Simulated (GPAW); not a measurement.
# NbB2 (P6/mmm) in GPAW: reference runs

Reference runs on NbB2: the cell as given and a disturbed copy.

All numbers are computed with GPAW 26.7.0; they aren't measurements. Logs are shortened: lines on timing, memory, paths and dates and some standing lists are left out, and cuts for length are marked. The log counts tension as positive stress, the text compression.

### Step 1. The crystal as given

It takes space group P6/mmm (No. 191, hexagonal). Conventional cell: a = 3.086 Å, b = 3.086 Å, c = 3.306 Å, α = 90.00°, β = 90.00°, γ = 120.00°. Around Nb (site symmetry 6/mmm) lie 12 B at 2.43 Å. Around B (site symmetry -6m2) lie 3 B at 1.78 Å.

### Step 2. Single point, PBEsol

The input, run.py:

```python
from ase import Atoms
from ase.dft.bandgap import bandgap
from ase.io import write
from ase.units import GPa
from gpaw import GPAW, PW, setup_paths

setup_paths.insert(0, '.')

atoms = Atoms(['Nb', 'B', 'B'],
              cell=[[3.086, 0.0, 0.0],
                    [-1.543, 2.6725543961, 0.0],
                    [0.0, 0.0, 3.306]],
              scaled_positions=[[0.0, 0.0, 0.0],
                                [0.6666666667, 0.3333333333, 0.5],
                                [0.3333333333, 0.6666666667, 0.5]],
              pbc=True)

calc = GPAW(mode=PW(800),
            xc='PBEsol',
            kpts={'size': (10, 10, 8), 'gamma': True},
            occupations={'name': 'fermi-dirac', 'width': 0.05},
            nbands=21,
            convergence={'density': 1e-05, 'energy': 1e-05},
            maxiter=150,
            txt='gpaw.txt')
atoms.calc = calc
energy = atoms.get_potential_energy()
forces = atoms.get_forces()
stress = atoms.get_stress()
calc.write('gs.gpw')
write('result.traj', atoms)
print(f'Energy: {energy:.6f} eV')
print('Forces (eV/A):')
print(forces.round(4))
print('Stress (GPa):', (stress / GPa).round(3))
print('Fermi level:', round(calc.get_fermi_level(), 4), 'eV')
print(f'Gap: {bandgap(calc)[0]:.4f} eV, direct: {bandgap(calc, direct=True)[0]:.4f} eV')
```

Potentials or basis: PAW data sets generated in the run's folder for this functional, pw.

Command:

```
gpaw-setup -f PBEsol B Nb
OMP_NUM_THREADS=1 python run.py
```

gpaw.txt:

```text
__  _  _
 | _ |_)|_||  |
 |__||  | ||/\| - 26.7.0

Input parameters:
  mode=PW(ecut=800.0),
  convergence={'density': 1e-05, 'energy': 1e-05},
  kpts=MonkhorstPack(size=(10, 10, 8), gamma=True),
  maxiter=150,
  nbands=21,
  occupations=Occupations(name='fermi-dirac', width=0.05),
  xc=XC(name='PBEsol')

Diagonalizing LCAO Hamiltonian
Converting LCAO to pw mode

         B  B

       Nb

Atoms  # Å, Bohr magnetons
|   | symbol |         x |        y |        z |    initial magnetic moments |
|---|--------|-----------|----------|----------|-----------------------------|
| 0 |     Nb |  0.000000 | 0.000000 | 0.000000 | ( 0.0000,  0.0000,  0.0000) |
| 1 |      B |  1.543000 | 0.890851 | 1.653000 | ( 0.0000,  0.0000,  0.0000) |
| 2 |      B | -0.000000 | 1.781703 | 1.653000 | ( 0.0000,  0.0000,  0.0000) |

Unit cell  # Å
| periodic |         x |        y |        z |  lengths |     angles |
|----------|-----------|----------|----------|----------|------------|
|      yes |  3.086000 | 0.000000 | 0.000000 | 3.086000 |  90.000000 |
|      yes | -1.543000 | 2.672554 | 0.000000 | 3.086000 |  90.000000 |
|      yes |  0.000000 | 0.000000 | 3.306000 | 3.306000 | 120.000000 |

Number of symmetries: 24
Symmetry operations  # r_c * U_cc + t_c -> r_c
|    | kind |            matrix            |
|----|------|------------------------------|
|  0 |  σ   |  1, 1, 0,  0,-1, 0,  0, 0, 1 |
|  1 |  C2  |  1, 1, 0,  0,-1, 0,  0, 0,-1 |
|  2 |  C6  |  1, 1, 0, -1, 0, 0,  0, 0, 1 |
|  3 |  S6  |  1, 1, 0, -1, 0, 0,  0, 0,-1 |
|  4 |  E   |  1, 0, 0,  0, 1, 0,  0, 0, 1 |
|  5 |  σ   |  1, 0, 0,  0, 1, 0,  0, 0,-1 |
|  6 |  σ   |  1, 0, 0, -1,-1, 0,  0, 0, 1 |
|  7 |  C2  |  1, 0, 0, -1,-1, 0,  0, 0,-1 |
|  8 |  σ   |  0, 1, 0,  1, 0, 0,  0, 0, 1 |
|  9 |  C2  |  0, 1, 0,  1, 0, 0,  0, 0,-1 |
| 10 |  C3  |  0, 1, 0, -1,-1, 0,  0, 0, 1 |
| 11 |  S3  |  0, 1, 0, -1,-1, 0,  0, 0,-1 |
| 12 |  C6  |  0,-1, 0,  1, 1, 0,  0, 0, 1 |
| 13 |  S6  |  0,-1, 0,  1, 1, 0,  0, 0,-1 |
| 14 |  σ   |  0,-1, 0, -1, 0, 0,  0, 0, 1 |
| 15 |  C2  |  0,-1, 0, -1, 0, 0,  0, 0,-1 |
| 16 |  σ   | -1, 0, 0,  1, 1, 0,  0, 0, 1 |
| 17 |  C2  | -1, 0, 0,  1, 1, 0,  0, 0,-1 |
| 18 |  C2  | -1, 0, 0,  0,-1, 0,  0, 0, 1 |
| 19 |  i   | -1, 0, 0,  0,-1, 0,  0, 0,-1 |
| 20 |  C3  | -1,-1, 0,  1, 0, 0,  0, 0, 1 |
| 21 |  S3  | -1,-1, 0,  1, 0, 0,  0, 0,-1 |
| 22 |  σ   | -1,-1, 0,  0, 1, 0,  0, 0, 1 |
| 23 |  C2  | -1,-1, 0,  0, 1, 0,  0, 0,-1 |

BZ-sampling:
  Number of BZ points: 800
  Number of IBZ points: 70

  Monkhorst-Pack size: [10, 10, 8]
  Monkhorst-Pack shift: [0.05, 0.05, 0.0625]

K-points  # in reciprocal-cell coordinates
|     |                                coordinates |     weight |
|-----|--------------------------------------------|------------|
|   0 | (  0.00000000,   0.00000000,   0.00000000) | 0.00125000 |
|   1 | (  0.00000000,   0.00000000,   0.12500000) | 0.00250000 |
|   2 | (  0.00000000,   0.00000000,   0.25000000) | 0.00250000 |
|   3 | (  0.00000000,   0.00000000,   0.37500000) | 0.00250000 |
|   4 | (  0.00000000,   0.00000000,   0.50000000) | 0.00125000 |
|   5 | (  0.10000000,   0.00000000,   0.00000000) | 0.00750000 |
|   6 | (  0.10000000,   0.00000000,   0.12500000) | 0.01500000 |
|   7 | (  0.10000000,   0.00000000,   0.25000000) | 0.01500000 |
|   8 | (  0.10000000,   0.00000000,   0.37500000) | 0.01500000 |
|   9 | (  0.10000000,   0.00000000,   0.50000000) | 0.00750000 |
| ... |                                            |            |
|  69 | (  0.50000000,   0.50000000,   0.50000000) | 0.00375000 |

Plane wave coefficients: 1419
Cutoff: 800.0 eV

Spin-components: 1 (collinear spins)
Bands:           21
Projectors:      16
Spin-degeneracy: 2
Datatype:        complex128

Parallelization:
  kpt:    1
  domain: 1
  band:   1

Density:
  Valence electrons: 19.0
  Components: 1
  Grid points: [21 21 24]
  Charge: 0.0  # |e|

Potential:
  Grid points: [21 21 24]

species:
  Nb:
    name:    Niobium
    Z:       41.0
    valence: 13
    core:    28
    charge:  0.0  # [|e|]
    compensation charges:
      type: gauss
      rc: 0.40  # [Å]
      lmax: 2
    cutoffs:
      filter: 2.35  # [Å]
      core: 1.51  # [Å]
    projectors
    | kind |    occ | energy [eV] | rcut [Å] |
    |------|--------|-------------|----------|
    |   4s |  2.000 |     -58.318 |    1.323 |
    |   5s |  1.000 |      -4.011 |    1.323 |
    |   4p |  6.000 |     -34.497 |    1.323 |
    |   5p |  0.000 |      -1.086 |    1.323 |
    |   4d |  4.000 |      -3.056 |    1.244 |
    |    d |        |      24.155 |    1.244 |

    Using partial waves for Nb as LCAO basis

  B:
    name:    Boron
    Z:       5.0
    valence: 3
    core:    2
    charge:  0.0  # [|e|]
    compensation charges:
      type: gauss
      rc: 0.20  # [Å]
      lmax: 2
    cutoffs:
      filter: 1.14  # [Å]
      core: 1.42  # [Å]
    projectors
    | kind |    occ | energy [eV] | rcut [Å] |
    |------|--------|-------------|----------|
    |   2s |  2.000 |      -9.361 |    0.635 |
    |   2p |  1.000 |      -3.555 |    0.635 |
    |    s |        |      17.850 |    0.635 |
    |    p |        |      23.657 |    0.635 |
    |    d |        |       0.000 |    0.635 |

    Using partial waves for B as LCAO basis

Reference energy: -105180.326690  # eV

eigensolver:
  PPCG
  Converge bands: occupied
  niter=2

density mixing:
  MSR1-Mixer
  Pratt-step length: 0.05
  Maximum mixing coefficient: 0.75
  Old densities: 10
  SVD Regularization: 0.005
  Good broyden scale: 1.0
  Trust region scale: 1.0
  Backstep threshold: 4.0
  History deletion threshold: 6.0
  Fourier metric: weight=20.0, sigma=0.015

occupation numbers:
  Fermi-Dirac:
    width: 0.0500  # eV

poisson solver:
  ecut: 6400.0  # eV

xc functional:
  name: PBEsol with 2 nearest neighbor stencil

convergence criteria:
- Maximum integral of absolute [dens]ity change: 1e-05 electrons / valence electron
- Maximum [total energy] change in last 3 cyles: 1e-05 eV / valence electron
- Maximum integral of absolute [eigenst]ate change: 4e-08 eV^2 / valence electron
maximum number of iterations: 150

SCF iterations
|iter     | |      energy | eigst |  dens |
|---------|-|-------------|-------|-------|
|iter:   1| |  -31.139207 | +0.22 |       |
|iter:   2| |  -30.155493 | -2.14 | -0.79 |
|iter:   3| |  -27.678521 | -1.04 | -0.86 |
|iter:   4| |  -27.671904 | -3.04 | -1.69 |
|iter:   5| |  -27.674737 | -3.69 | -1.98 |
|iter:   6| |  -27.674823 | -4.88 | -2.73 |
|iter:   7| |  -27.674810c| -6.10 | -3.42 |
|iter:   8| |  -27.674811c| -7.78c| -4.16 |
|iter:   9| |  -27.674811c| -7.77c| -4.85 |
|iter:  10| |  -27.674811c| -8.52c| -5.49c|

Converged in 10 steps
Energy contributions relative to reference atoms: (reference = -105180.326690)

Energy contributions:
  Kinetic:          14.814519
  Coulomb:         -16.619108
  Zero:             -0.116521
  External:          0.000000
  Xc:              -25.748706
  Entropy:          -0.009991
  Spinorbit:         0.000000
  ----------------------------
  Free energy:     -27.679807
  Extrapolated:    -27.674811

dipole moment: (-5.647963, -9.782558, -12.101208)  # |e|*Ang

Fermi level: 13.979
Eigenvalues  # (at kpt = [0.000, 0.000, 0.000])
| band index |      eig [eV] | occ [0-2] |
|------------|---------------|-----------|
|          0 |       -41.653 |     2.000 |
|          1 |       -17.915 |     2.000 |
|          2 |       -17.434 |     2.000 |
|          3 |       -17.434 |     2.000 |
|          4 |        -0.330 |     2.000 |
|          5 |         9.652 |     2.000 |
[... 9 lines left out ...]
|         15 |        18.504 |     0.000 |
|         16 |        21.731 |     0.000 |
|        ... |               |           |
|         20 |        41.480 |     0.000 |

No gap
No difference between direct/indirect transitions

Forces  # eV/Ang
|       x |        y |       z |
|---------|----------|---------|
| 0.00000 |  0.00000 | 0.00000 |  # Nb   0
| 0.00000 |  0.00000 | 0.00000 |  # B    1
| 0.00000 | -0.00000 | 0.00000 |  # B    2

Stress tensor  # eV/Ang^3
|         x |         y |        z |
|-----------|-----------|----------|
| -0.000746 | -0.000000 | 0.000000 |
|  0.000000 | -0.000746 | 0.000000 |
|  0.000000 |  0.000000 | 0.014333 |

# Writing to gs.gpw (mode='')
```

Wall time 39 s (1 thread of Arm Neoverse V2, shared host); peak memory 0.19 GiB.

Results:

- Free energy: -27.6798 eV
- Pressure: -0.7 GPa
- Band gap on the k mesh: none (metal or under the smearing width)

[end of part 1 of 2]
